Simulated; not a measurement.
MnSb:

```
Sb Mn
1.0
     4.15000    0.00000    0.00000
    -2.07500    3.59401    0.00000
     0.00000    0.00000    5.78000
Sb Mn
2 2
Direct
  0.66667 0.33333 0.75000
  0.33333 0.66667 0.25000
  0.00000 0.00000 0.50000
  0.00000 0.00000 0.00000
```

Program: an electronic-structure code. Alike in all runs: task single point; level PBE; potentials or basis built-in PAW; cell as given; k mesh 6 × 6 × 4; cutoff (eV) 420; smearing fermi-dirac 0.05 eV.

Order these runs on this cell by their pressure, lowest first.
A. spin collinear, ferromagnetic start; fixed moment (μB) 16.0
B. spin collinear, ferromagnetic start; fixed moment (μB) 8.0
C. spin collinear, ferromagnetic start; fixed moment (μB) 4.0
D. spin collinear, ferromagnetic start; fixed moment (μB) 12.0
E. spin collinear, program default start; fixed moment (μB) 0.0

E (-16.2 GPa), C (-11.4 GPa), B (1.9 GPa), D (20.3 GPa), A (43.0 GPa).

Caveats: the total moment is fixed, so each spin has its own Fermi level; the thresholds are loose for stress; the pressure on the cell as given is tens of GPa (some runs).

Cost: 5 timed runs behind this (PBE single point; inputs of 4 atoms) took 2.6 to 5.8 s of wall time each (median 5.2 s), on 2 threads of Arm Neoverse V2. The hosts were shared, so the times are rough. The program was a development build.
